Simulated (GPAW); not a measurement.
# SiRu (Pm-3m) in GPAW: convergence with plane-wave cutoff (eV)

Aim: find how far plane-wave cutoff (eV) must go before the results for SiRu settle, at PBE. This setting moves, with any that are tied to it; all else stays.

Everything below comes from runs of GPAW 26.7.0. Logs are shortened: lines on timing, memory, paths and dates and some standing lists are left out, and cuts for length are marked. The log counts tension as positive stress, the text compression.

### Step 1. The crystal as given

It takes space group Pm-3m (No. 221, cubic). The conventional cell has a = 2.916 Å, b = 2.916 Å, c = 2.916 Å, α = 90.00°, β = 90.00°, γ = 90.00°. Ru (site symmetry m-3m) has 8 Si at 2.53 Å as nearest neighbours. Si (site symmetry m-3m) has 8 Ru at 2.53 Å as nearest neighbours.

The cell comes from a database or a generator and needn't be the stable form of this composition.

### Step 2. With plane-wave cutoff (eV) 200

The input, run.py:

```python
from ase.dft.bandgap import bandgap
from ase.io import read, write
from ase.units import GPa
from gpaw import GPAW, PW

atoms = read('SiRu.xyz')

calc = GPAW(mode=PW(200),
            xc='PBE',
            kpts={'size': (9, 9, 9), 'gamma': True},
            occupations={'name': 'fermi-dirac', 'width': 0.05},
            nbands=20,
            convergence={'density': 1e-05, 'energy': 1e-05},
            maxiter=100,
            txt='gpaw.txt')
atoms.calc = calc
energy = atoms.get_potential_energy()
forces = atoms.get_forces()
stress = atoms.get_stress()
calc.write('gs.gpw')
write('result.traj', atoms)
print(f'Energy: {energy:.6f} eV')
print('Forces (eV/A):')
print(forces.round(4))
print('Stress (GPa):', (stress / GPa).round(3))
print('Fermi level:', round(calc.get_fermi_level(), 4), 'eV')
print(f'Gap: {bandgap(calc)[0]:.4f} eV, direct: {bandgap(calc, direct=True)[0]:.4f} eV')
```

The input, SiRu.xyz:

```xyz
2
Lattice="2.9161240700 0.0000000000 0.0000000000 0.0000000000 2.9161240700 0.0000000000 0.0000000000 0.0000000000 2.9161240700" Properties=species:S:1:pos:R:3 pbc="T T T"
Ru     0.0000000000      0.0000000000      0.0000000000
Si     1.4580620350      1.4580620350      1.4580620350
```

Potentials or basis: GPAW PAW data sets (gpaw-data 1.2.1), pw.

Started as:

```
$ OMP_NUM_THREADS=1 python run.py
```

gpaw.txt:

```text
__  _  _
 | _ |_)|_||  |
 |__||  | ||/\| - 26.7.0

Input parameters:
  mode=PW(ecut=200.0),
  convergence={'density': 1e-05, 'energy': 1e-05},
  kpts=MonkhorstPack(size=(9, 9, 9), gamma=True),
  maxiter=100,
  nbands=20,
  occupations=Occupations(name='fermi-dirac', width=0.05),
  xc=XC(name='PBE')

Diagonalizing LCAO Hamiltonian
Converting LCAO to pw mode
   .------.
  /|      |
 * |      |
 | | Si   |
 | .------.
 |/      /
 Ru-----*

Atoms  # Å, Bohr magnetons
|   | symbol |        x |        y |        z |    initial magnetic moments |
|---|--------|----------|----------|----------|-----------------------------|
| 0 |     Ru | 0.000000 | 0.000000 | 0.000000 | ( 0.0000,  0.0000,  0.0000) |
| 1 |     Si | 1.458062 | 1.458062 | 1.458062 | ( 0.0000,  0.0000,  0.0000) |

Unit cell  # Å
| periodic |        x |        y |        z |  lengths |    angles |
|----------|----------|----------|----------|----------|-----------|
|      yes | 2.916124 | 0.000000 | 0.000000 | 2.916124 | 90.000000 |
|      yes | 0.000000 | 2.916124 | 0.000000 | 2.916124 | 90.000000 |
|      yes | 0.000000 | 0.000000 | 2.916124 | 2.916124 | 90.000000 |

Number of symmetries: 48
Symmetry operations  # r_c * U_cc + t_c -> r_c
|    | kind |            matrix            |
|----|------|------------------------------|
|  0 |  E   |  1, 0, 0,  0, 1, 0,  0, 0, 1 |
|  1 |  σ   |  1, 0, 0,  0, 1, 0,  0, 0,-1 |
|  2 |  σ   |  1, 0, 0,  0, 0, 1,  0, 1, 0 |
|  3 |  C4  |  1, 0, 0,  0, 0, 1,  0,-1, 0 |
|  4 |  C4  |  1, 0, 0,  0, 0,-1,  0, 1, 0 |
|  5 |  σ   |  1, 0, 0,  0, 0,-1,  0,-1, 0 |
|  6 |  σ   |  1, 0, 0,  0,-1, 0,  0, 0, 1 |
|  7 |  C2  |  1, 0, 0,  0,-1, 0,  0, 0,-1 |
|  8 |  σ   |  0, 1, 0,  1, 0, 0,  0, 0, 1 |
|  9 |  C2  |  0, 1, 0,  1, 0, 0,  0, 0,-1 |
| 10 |  C3  |  0, 1, 0,  0, 0, 1,  1, 0, 0 |
| 11 |  S6  |  0, 1, 0,  0, 0, 1, -1, 0, 0 |
| 12 |  S6  |  0, 1, 0,  0, 0,-1,  1, 0, 0 |
| 13 |  C3  |  0, 1, 0,  0, 0,-1, -1, 0, 0 |
| 14 |  C4  |  0, 1, 0, -1, 0, 0,  0, 0, 1 |
| 15 |  S4  |  0, 1, 0, -1, 0, 0,  0, 0,-1 |
| 16 |  C3  |  0, 0, 1,  1, 0, 0,  0, 1, 0 |
| 17 |  S6  |  0, 0, 1,  1, 0, 0,  0,-1, 0 |
| 18 |  σ   |  0, 0, 1,  0, 1, 0,  1, 0, 0 |
| 19 |  C4  |  0, 0, 1,  0, 1, 0, -1, 0, 0 |
| 20 |  C2  |  0, 0, 1,  0,-1, 0,  1, 0, 0 |
| 21 |  S4  |  0, 0, 1,  0,-1, 0, -1, 0, 0 |
| 22 |  S6  |  0, 0, 1, -1, 0, 0,  0, 1, 0 |
| 23 |  C3  |  0, 0, 1, -1, 0, 0,  0,-1, 0 |
| 24 |  S6  |  0, 0,-1,  1, 0, 0,  0, 1, 0 |
| 25 |  C3  |  0, 0,-1,  1, 0, 0,  0,-1, 0 |
| 26 |  C4  |  0, 0,-1,  0, 1, 0,  1, 0, 0 |
| 27 |  σ   |  0, 0,-1,  0, 1, 0, -1, 0, 0 |
| 28 |  S4  |  0, 0,-1,  0,-1, 0,  1, 0, 0 |
| 29 |  C2  |  0, 0,-1,  0,-1, 0, -1, 0, 0 |
| 30 |  C3  |  0, 0,-1, -1, 0, 0,  0, 1, 0 |
| 31 |  S6  |  0, 0,-1, -1, 0, 0,  0,-1, 0 |
| 32 |  C4  |  0,-1, 0,  1, 0, 0,  0, 0, 1 |
| 33 |  S4  |  0,-1, 0,  1, 0, 0,  0, 0,-1 |
| 34 |  S6  |  0,-1, 0,  0, 0, 1,  1, 0, 0 |
| 35 |  C3  |  0,-1, 0,  0, 0, 1, -1, 0, 0 |
| 36 |  C3  |  0,-1, 0,  0, 0,-1,  1, 0, 0 |
| 37 |  S6  |  0,-1, 0,  0, 0,-1, -1, 0, 0 |
| 38 |  σ   |  0,-1, 0, -1, 0, 0,  0, 0, 1 |
| 39 |  C2  |  0,-1, 0, -1, 0, 0,  0, 0,-1 |
| 40 |  σ   | -1, 0, 0,  0, 1, 0,  0, 0, 1 |
| 41 |  C2  | -1, 0, 0,  0, 1, 0,  0, 0,-1 |
| 42 |  C2  | -1, 0, 0,  0, 0, 1,  0, 1, 0 |
| 43 |  S4  | -1, 0, 0,  0, 0, 1,  0,-1, 0 |
| 44 |  S4  | -1, 0, 0,  0, 0,-1,  0, 1, 0 |
| 45 |  C2  | -1, 0, 0,  0, 0,-1,  0,-1, 0 |
| 46 |  C2  | -1, 0, 0,  0,-1, 0,  0, 0, 1 |
| 47 |  i   | -1, 0, 0,  0,-1, 0,  0, 0,-1 |

BZ-sampling:
  Number of BZ points: 729
  Number of IBZ points: 35

  Monkhorst-Pack size: [9, 9, 9]
  Monkhorst-Pack shift: [0, 0, 0]

K-points  # in reciprocal-cell coordinates
|     |                                coordinates |     weight |
|-----|--------------------------------------------|------------|
|   0 | (  0.00000000,   0.00000000,   0.00000000) | 0.00137174 |
|   1 | (  0.11111111,   0.00000000,   0.00000000) | 0.00823045 |
|   2 | (  0.11111111,   0.11111111,   0.00000000) | 0.01646091 |
|   3 | (  0.11111111,   0.11111111,   0.11111111) | 0.01097394 |
|   4 | (  0.22222222,   0.00000000,   0.00000000) | 0.00823045 |
|   5 | (  0.22222222,   0.11111111,   0.00000000) | 0.03292181 |
|   6 | (  0.22222222,   0.11111111,   0.11111111) | 0.03292181 |
|   7 | (  0.22222222,   0.22222222,   0.00000000) | 0.01646091 |
|   8 | (  0.22222222,   0.22222222,   0.11111111) | 0.03292181 |
|   9 | (  0.22222222,   0.22222222,   0.22222222) | 0.01097394 |
| ... |                                            |            |
|  34 | (  0.44444444,   0.44444444,   0.44444444) | 0.01097394 |

Plane wave coefficients: 171
Cutoff: 200.0 eV

Spin-components: 1 (collinear spins)
Bands:           20
Projectors:      11
Spin-degeneracy: 2
Datatype:        complex128

Parallelization:
  kpt:    1
  domain: 1
  band:   1

Density:
  Valence electrons: 20.0
  Components: 1
  Grid points: [10 10 10]
  Charge: 0.0  # |e|

Potential:
  Grid points: [10 10 10]

species:
  Ru:
    name:    Ruthenium
    Z:       44.0
    valence: 16
    core:    28
    charge:  0.0  # [|e|]
    compensation charges:
      type: gauss
      rc: 0.39  # [Å]
      lmax: 2
    cutoffs:
      filter: 2.16  # [Å]
      core: 1.30  # [Å]
    projectors
    | kind |    occ | energy [eV] | rcut [Å] |
    |------|--------|-------------|----------|
    |   4s |  2.000 |     -76.316 |    1.281 |
    |   5s |  1.000 |      -4.236 |    1.281 |
    |   4p |  6.000 |     -46.423 |    1.286 |
    |   5p |  0.000 |      -0.913 |    1.286 |
    |   4d |  7.000 |      -5.203 |    1.254 |
    |    d |        |      22.008 |    1.254 |

    Using partial waves for Ru as LCAO basis

  Si:
    name:    Silicon
    Z:       14.0
    valence: 4
    core:    10
    charge:  0.0  # [|e|]
    compensation charges:
      type: gauss
      rc: 0.33  # [Å]
      lmax: 2
    cutoffs:
      filter: 1.86  # [Å]
      core: 2.06  # [Å]
    projectors
    | kind |    occ | energy [eV] | rcut [Å] |
    |------|--------|-------------|----------|
    |   3s |  2.000 |     -10.812 |    1.058 |
    |   3p |  2.000 |      -4.081 |    1.058 |
    |    s |        |      16.399 |    1.058 |
    |    p |        |      23.130 |    1.058 |
    |    d |        |       0.000 |    1.058 |

    Using partial waves for Si as LCAO basis

Reference energy: -131131.469233  # eV

eigensolver:
  PPCG
  Converge bands: occupied
  niter=2

density mixing:
  MSR1-Mixer
  Pratt-step length: 0.05
  Maximum mixing coefficient: 0.75
  Old densities: 10
  SVD Regularization: 0.005
  Good broyden scale: 1.0
  Trust region scale: 1.0
  Backstep threshold: 4.0
  History deletion threshold: 6.0
  Fourier metric: weight=20.0, sigma=0.015

occupation numbers:
  Fermi-Dirac:
    width: 0.0500  # eV

poisson solver:
  ecut: 1600.0  # eV

xc functional:
[... 9 lines left out ...]
|iter     | |      energy | eigst |  dens |
|---------|-|-------------|-------|-------|
|iter:   1| |  -16.029866 | +0.22 |       |
|iter:   2| |  -15.726634 | -2.87 | -1.02 |
|iter:   3| |  -15.176626 | -2.16 | -1.09 |
|iter:   4| |  -15.165999 | -4.04 | -1.62 |
|iter:   5| |  -15.163558 | -4.15 | -1.86 |
|iter:   6| |  -15.163575 | -5.66 | -2.81 |
|iter:   7| |  -15.163591c| -6.24 | -3.23 |
|iter:   8| |  -15.163591c| -7.54c| -4.25 |
|iter:   9| |  -15.163592c| -8.06c| -4.63 |
|iter:  10| |  -15.163592c| -9.14c| -6.01c|

Converged in 10 steps
Energy contributions relative to reference atoms: (reference = -131131.469233)

Energy contributions:
  Kinetic:          10.859324
  Coulomb:         -11.712365
  Zero:              1.138189
  External:          0.000000
  Xc:              -15.447247
  Entropy:          -0.002986
  Spinorbit:         0.000000
  ----------------------------
  Free energy:     -15.165085
  Extrapolated:    -15.163592

dipole moment: (-10.139067, -10.139067, -10.139067)  # |e|*Ang

Fermi level: 13.490
Eigenvalues  # (at kpt = [0.000, 0.000, 0.000])
| band index |      eig [eV] | occ [0-2] |
|------------|---------------|-----------|
|          0 |       -59.571 |     2.000 |
|        ... |               |           |
|          2 |       -29.513 |     2.000 |
|          3 |       -29.513 |     2.000 |
|          4 |         0.191 |     2.000 |
|          5 |         8.259 |     2.000 |
|          6 |         8.259 |     2.000 |
|          7 |        12.535 |     2.000 |
[... 8 lines left out ...]
|         16 |        32.733 |     0.000 |
|         17 |        32.852 |     0.000 |
|        ... |               |           |
|         19 |        32.858 |     0.000 |

No gap
No difference between direct/indirect transitions

Forces  # eV/Ang
|       x |       y |       z |
|---------|---------|---------|
| 0.00000 | 0.00000 | 0.00000 |  # Ru   0
| 0.00000 | 0.00000 | 0.00000 |  # Si   1

Stress tensor  # eV/Ang^3
|         x |         y |         z |
|-----------|-----------|-----------|
| -0.019040 |  0.000000 |  0.000000 |
|  0.000000 | -0.019040 |  0.000000 |
|  0.000000 |  0.000000 | -0.019040 |

# Writing to gs.gpw (mode='')
```

Run time: 6 s. Hardware: 1 thread of Arm Neoverse V1, shared host; peak memory 0.12 GiB.

What came out:

```yaml
Free_energy: -15.1651 eV
Pressure: 3.1 GPa
Band_gap_on_the_k_mesh: none (metal or under the smearing width)
```

### Step 3. With plane-wave cutoff (eV) 250

Changes to run.py since step 2:

```diff
@@ -7,3 +7,3 @@
 
-calc = GPAW(mode=PW(200),
+calc = GPAW(mode=PW(250),
             xc='PBE',
```

SiRu.xyz is that of step 2.

Potentials or basis: GPAW PAW data sets (gpaw-data 1.2.1), pw.

Started as:

```
$ OMP_NUM_THREADS=1 python run.py
```

Wall time 6.3 s (1 thread of Arm Neoverse V1, shared host); peak memory 0.12 GiB.

Results:

* Free energy: -15.3962 eV
* Pressure: 0.9 GPa
* Band gap on the k mesh: none (metal or under the smearing width)

### Step 4. With plane-wave cutoff (eV) 300

Changes to run.py since step 3:

```diff
@@ -7,3 +7,3 @@
 
-calc = GPAW(mode=PW(250),
+calc = GPAW(mode=PW(300),
             xc='PBE',
```

SiRu.xyz is that of step 3.

Started as:

```
$ OMP_NUM_THREADS=1 python run.py
```

Run time: 6.6 s. Hardware: 1 thread of Arm Neoverse V1, shared host; peak memory 0.12 GiB.

Results:

```
Free energy            : -15.6588 eV
Pressure               : 0.6 GPa
Band gap on the k mesh : none (metal or under the smearing width)
```

### Step 5. With plane-wave cutoff (eV) 350

Changes to run.py since step 4:

```diff
@@ -7,3 +7,3 @@
 
-calc = GPAW(mode=PW(300),
+calc = GPAW(mode=PW(350),
             xc='PBE',
```

SiRu.xyz is that of step 4.

Started as:

```
$ OMP_NUM_THREADS=1 python run.py
```

Run time: 8 s. Hardware: 1 thread of Arm Neoverse V1, shared host; peak memory 0.13 GiB.

What came out:

```yaml
Free_energy: -15.8564 eV
Pressure: 2.6 GPa
Band_gap_on_the_k_mesh: none (metal or under the smearing width)
```

### Step 6. With plane-wave cutoff (eV) 400

Changes to run.py since step 5:

```diff
@@ -7,3 +7,3 @@
 
-calc = GPAW(mode=PW(350),
+calc = GPAW(mode=PW(400),
             xc='PBE',
```

SiRu.xyz is that of step 5.

Potentials or basis: GPAW PAW data sets (gpaw-data 1.2.1), pw.

Started as:

```
$ OMP_NUM_THREADS=1 python run.py
```

Run time: 8 s. Hardware: 1 thread of Arm Neoverse V1, shared host; peak memory 0.13 GiB.

Results:

| Item | Value |
| --- | --- |
| Free energy | -15.9623 eV |
| Pressure | 4.6 GPa |
| Band gap on the k mesh | none (metal or under the smearing width) |

### Step 7. With plane-wave cutoff (eV) 500

Changes to run.py since step 6:

```diff
@@ -7,3 +7,3 @@
 
-calc = GPAW(mode=PW(400),
+calc = GPAW(mode=PW(500),
             xc='PBE',
```

SiRu.xyz is that of step 6.

Started as:

```
$ OMP_NUM_THREADS=1 python run.py
```

Run time: 8.8 s. Hardware: 1 thread of Arm Neoverse V1, shared host; peak memory 0.13 GiB.

Results (log left out):

```
Free energy            : -16.0358 eV
Pressure               : 6.5 GPa
Band gap on the k mesh : none (metal or under the smearing width)
```

### Step 8. With plane-wave cutoff (eV) 600

Changes to run.py since step 7:

```diff
@@ -7,3 +7,3 @@
 
-calc = GPAW(mode=PW(500),
+calc = GPAW(mode=PW(600),
             xc='PBE',
```

SiRu.xyz is that of step 7.

Started as:

```
$ OMP_NUM_THREADS=1 python run.py
```

Wall time 14 s (1 thread of Arm Neoverse V1, shared host); peak memory 0.14 GiB.

The run converged. Its results:

```
Free energy            : -16.0502 eV
Pressure               : 6.9 GPa
Band gap on the k mesh : none (metal or under the smearing width)
```

### Step 9. With plane-wave cutoff (eV) 800

Changes to run.py since step 8:

```diff
@@ -7,3 +7,3 @@
 
-calc = GPAW(mode=PW(600),
+calc = GPAW(mode=PW(800),
             xc='PBE',
```

SiRu.xyz is that of step 8.

Potentials or basis: GPAW PAW data sets (gpaw-data 1.2.1), pw.

Started as:

```
$ OMP_NUM_THREADS=1 python run.py
```

Wall time 14 s (1 thread of Arm Neoverse V1, shared host); peak memory 0.15 GiB.

It converged, with:

```yaml
Free_energy: -16.0540 eV
Pressure: 7.0 GPa
Band_gap_on_the_k_mesh: none (metal or under the smearing width)
```

### Step 10. With plane-wave cutoff (eV) 1000

Changes to run.py since step 9:

```diff
@@ -7,3 +7,3 @@
 
-calc = GPAW(mode=PW(800),
+calc = GPAW(mode=PW(1000),
             xc='PBE',
```

SiRu.xyz is that of step 9.

Started as:

```
$ OMP_NUM_THREADS=1 python run.py
```

Wall time 26 s (1 thread of Arm Neoverse V1, shared host); peak memory 0.18 GiB.

Results (log left out):

```
Free energy            : -16.0542 eV
Pressure               : 7.0 GPa
Band gap on the k mesh : none (metal or under the smearing width)
```

### Step 11. The series at a glance

| plane-wave cutoff (eV) | energy less the tightest run, at zero smearing (meV/atom) | pressure (GPa) | SCF cycles | CPU time (s) | peak memory (GiB) |
| --- | --- | --- | --- | --- | --- |
| 200 | 444.52 | 3.05 | 10 | 5.9 | 0.12 |
| 250 | 328.99 | 0.89 | 10 | 6.3 | 0.12 |
| 300 | 197.69 | 0.59 | 10 | 6.5 | 0.12 |
| 350 | 98.91 | 2.61 | 10 | 8 | 0.13 |
| 400 | 45.99 | 4.56 | 10 | 8 | 0.13 |
| 500 | 9.21 | 6.45 | 10 | 8.8 | 0.13 |
| 600 | 2.03 | 6.89 | 10 | 14 | 0.14 |
| 800 | 0.10 | 7.03 | 10 | 14 | 0.15 |
| 1000 | 0.00 | 7.03 | 10 | 26 | 0.18 |

Against the tightest run, the energy stays within 1 meV/atom from 800 on; the pressure stays within 0.1 GPa from 800 on. The tightest run that finished is the yardstick and may itself not be fully converged.
